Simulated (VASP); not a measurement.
## HoIn3 under changes of volume

One of the cells (24.389 Å³/atom); the others are scaled copies at fixed shape and fractional positions:

```xyz
4
Lattice="4.6035 0.0000 0.0000 0.0000 4.6035 0.0000 0.0000 0.0000 4.6035" Properties=species:S:1:pos:R:3 pbc="T T T"
Ho    0.0000    0.0000    0.0000
In    2.3017    2.3017    0.0000
In    2.3017    0.0000    2.3017
In    0.0000    2.3017    2.3017
```

- Program: VASP 6.6.1
- Functional: PBE
- Potentials or basis: VASP PAW PBE potentials, release 64 (Ho, In_d)
- Cutoff: 520 eV
- k mesh: 6 × 6 × 6
- Occupations: fermi-dirac, width 0.05 eV
- Spin: collinear spin, ferromagnetic start
- Starting moments: [4.0, 0.0, 0.0, 0.0] μB

```csv
volume (Å³/atom),energy over the lowest point (meV/atom),pressure (GPa),moment (μB per cell)
22.476,69.12,7.9,3.61
22.955,47.52,6.3,3.62
23.433,?,?,?
24.389,8.36,2.4,3.63
24.868,2.65,1.3,3.62
25.346,0.00,0.4,3.62
```

Task: What does the run at 23.433 Å³/atom give?

Result: Energy over the lowest point 30.44 meV/atom; pressure 4.9 GPa; moment 3.63 μB per cell.

Worked out: A Birch-Murnaghan fit of order 3 (a polynomial in V^(-2/3)) to the other rows has its minimum at 25.54 Å³/atom, just outside them, with B0 = V·E''(V) = 49 GPa and B' = 3.8. It gives 30.47 meV/atom at 23.433 Å³/atom, against the run's 30.44, and -dE/dV = 5.0 GPa, against 4.9. A parabola through the other rows of the moment, of slope 0.00893 μB per Å³/atom there, gives 3.63 μB, against the run's 3.63.

Energies are extrapolated to zero smearing.

Caveats: the magnetic or orbital state may not be the lowest; without U or exact exchange the f levels are misplaced, which can close gaps and shift moments and volumes.

Time and hardware: 6 timed runs behind this (PBE equation of state; inputs of 4 atoms) took 2.2 to 2.7 min of wall time each (median 2.3 min), on one MPI rank of Intel Xeon 6975P-C (Granite Rapids). Launch command: `mpirun -np 1 vasp_std > vasp.out`. The hosts were shared, so the times are rough.
